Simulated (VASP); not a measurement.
# BeSe: convergence, band structure

BeSe, F-43m (no. 216), 2 atoms in the cell. RPBE; PAW potentials Se, Be (PBE set). VASP 6.6.1.

Wanted: band energies at the path's corners within 0.006 eV; smallest gap over path and mesh within 0.003 eV.

What the run is for: bands; Route: fixed density (ICHARG 11).

Band energies at the path's corners: the two highest filled and two next bands alone, counted from the valence top.

POSCAR:
```
BeSe
1.0
    0.0000000000      2.5350000000      2.5350000000
    2.5350000000      0.0000000000      2.5350000000
    2.5350000000      2.5350000000      0.0000000000
Se Be
1 1
Direct
    0.7500000000      0.7500000000      0.7500000000
    0.0000000000      0.0000000000      0.0000000000
```

The series start from Plane-wave cutoff (eV): 290; k-point mesh: 6 × 6 × 6; Electronic threshold (eV): 1e-6; Precision mode (PREC): Accurate; Bands in all (NBANDS): 16; Aspherical gradient terms in the spheres (LASPH): yes. Each series keeps the choices made before it, and each single choice may use up half of a tolerance. Times cover all steps of a run.

## Plane-wave cutoff (eV)

| Plane-wave cutoff (eV) | Band energies at the path's corners, largest deviation (eV) | Smallest gap over path and mesh (eV) | Time (s) |
|---|---|---|---|
| 200 | 0.0260 | 2.6075 | 23 |
| 250 | 0.0045 | 2.6201 | 24 |
| 290 | 0.0010 | 2.6214 | 30 |
| 320 | 0.0004 | 2.6210 | 46 |
| 400 | 0.0003 | 2.6213 | 45 |
| 500 (reference) | 0.0000 | 2.6214 | 68 |

Chosen: 290, the loosest value from which every tighter one stays within half of the tolerance.

## k-point mesh

| k-point mesh | Band energies at the path's corners, largest deviation (eV) | Smallest gap over path and mesh (eV) | Time (s) |
|---|---|---|---|
| 3 × 3 × 3 | 0.0474 | 2.5960 | 24 |
| 4 × 4 × 4 | 0.0145 | 2.6142 | 22 |
| 5 × 5 × 5 | 0.0046 | 2.6198 | 26 |
| 6 × 6 × 6 | 0.0015 | 2.6214 | 30 |
| 8 × 8 × 8 | 0.0001 | 2.6223 | 33 |
| 9 × 9 × 9 (reference) | 0.0000 | 2.6224 | 39 |

Chosen: 6 × 6 × 6.

## Electronic threshold (eV)

| Electronic threshold (eV) | Band energies at the path's corners, largest deviation (eV) | Smallest gap over path and mesh (eV) | Time (s) |
|---|---|---|---|
| 0.001 | 0.0030 | 2.6132 | 15 |
| 0.0001 | 0.0004 | 2.6176 | 15 |
| 1e-5 | 0.0003 | 2.6213 | 18 |
| 1e-6 | 0.0001 | 2.6214 | 22 |
| 1e-7 (reference) | 0.0000 | 2.6216 | 19 |

Chosen: 1e-5.

## Precision mode (PREC)

| Precision mode (PREC) | Band energies at the path's corners, largest deviation (eV) | Smallest gap over path and mesh (eV) | Time (s) |
|---|---|---|---|
| SingleN | 0.0003 | 2.6211 | 9.1 |
| Normal | 0.0000 | 2.6213 | 12 |
| Accurate (reference) | 0.0000 | 2.6213 | 18 |

Chosen: SingleN.

## Bands in all (NBANDS)

| Bands in all (NBANDS) | Band energies at the path's corners, largest deviation (eV) | Smallest gap over path and mesh (eV) | Time (s) |
|---|---|---|---|
| 6 | 0.0277 | 2.6208 | 7.0 |
| 7 | 0.0003 | 2.6208 | 7.8 |
| 8 | 0.0003 | 2.6208 | 7.9 |
| 10 | 0.0003 | 2.6209 | 9.1 |
| 16 | 0.0003 | 2.6211 | 9.1 |
| 26 (reference) | 0.0000 | 2.6214 | 17 |

Chosen: 7.

All of these runs have EDIFF = 1e-5, as chosen above, so part of the differences may be unfinished self-consistency or another electronic state.

## Aspherical gradient terms in the spheres (LASPH)

| Aspherical gradient terms in the spheres (LASPH) | Band energies at the path's corners, largest deviation (eV) | Smallest gap over path and mesh (eV) | Time (s) |
|---|---|---|---|
| yes | 0.0000 | 2.6208 | 7.8 |
| no | 0.0004 | 2.6208 | 6.0 |

Chosen: yes; no other choice that stays within half of the tolerance saves 30 % of the time.

## All choices together

| Input | Band energies at the path's corners, largest deviation (eV) | Smallest gap over path and mesh (eV) | Time (s) |
|---|---|---|---|
| the program's defaults (naive) | 0.0041 | 2.6182 | 15 |
| chosen settings | 0.0011 | 2.6208 | 7.8 |
| reference settings throughout | 0.0000 | 2.6223 | 256 |

The tolerance is met.

## The input

INCAR.step1:
```
SYSTEM = BeSe
ALGO = Normal ; EDIFF = 1E-5
EFERMI = MIDGAP ; ENCUT = 290
GGA = RP ; GGA_COMPAT = .False.
ISMEAR = 0 ; LASPH = .True.
LCHARG = .True. ; LREAL = .False.
LWAVE = .False. ; NBANDS = 7
NELM = 120 ; PREC = SingleN
SIGMA = 0.03
```

INCAR.step2, as INCAR.step1 but for:
```
- LCHARG = .True.
+ ICHARG = 11
+ LCHARG = .False.
```

KPOINTS.step1:
```
Automatic mesh
0
Gamma
  6 6 6
  0 0 0
```

KPOINTS.step2:
```
path GXWKGLUWLK,UX
5
line-mode
reciprocal
 0.0000000000  0.0000000000  0.0000000000  G
 0.5000000000  0.0000000000  0.5000000000  X

 0.5000000000  0.0000000000  0.5000000000  X
 0.5000000000  0.2500000000  0.7500000000  W

 0.5000000000  0.2500000000  0.7500000000  W
 0.3750000000  0.3750000000  0.7500000000  K

 0.3750000000  0.3750000000  0.7500000000  K
 0.0000000000  0.0000000000  0.0000000000  G

 0.0000000000  0.0000000000  0.0000000000  G
 0.5000000000  0.5000000000  0.5000000000  L

 0.5000000000  0.5000000000  0.5000000000  L
 0.6250000000  0.2500000000  0.6250000000  U

 0.6250000000  0.2500000000  0.6250000000  U
 0.5000000000  0.2500000000  0.7500000000  W

 0.5000000000  0.2500000000  0.7500000000  W
 0.5000000000  0.5000000000  0.5000000000  L

 0.5000000000  0.5000000000  0.5000000000  L
 0.3750000000  0.3750000000  0.7500000000  K

 0.6250000000  0.2500000000  0.6250000000  U
 0.5000000000  0.0000000000  0.5000000000  X
```

Commands (each step's output is kept before the next begins):
```
cat potpaw_PBE.64/Se/POTCAR potpaw_PBE.64/Be/POTCAR > POTCAR
cp INCAR.step1 INCAR
cp KPOINTS.step1 KPOINTS
mpirun -np 1 vasp_std > vasp.out
cp INCAR.step2 INCAR
cp KPOINTS.step2 KPOINTS
mpirun -np 1 vasp_std > vasp.out
```

Limits: RPBE gaps are mostly well below measured ones; 5 points a segment give these numbers, but are too few to draw the bands.

The chosen input took VASP 6.6.1 7.8 s on 1 core (AMD EPYC 7R43 (Zen 3)), a shared host.

## An input that fails: tetrahedra on too few k points

VASP's message: IBZKPT: tetrahedron method fails for NKPT<4. NKPT = 1.

k mesh: 6 × 6 × 6 becomes 1 × 1 × 1.

Changes against the starting input:
```
- ISMEAR = 0
- NELM = 120
+ ISMEAR = -5
+ NELM = 74
```
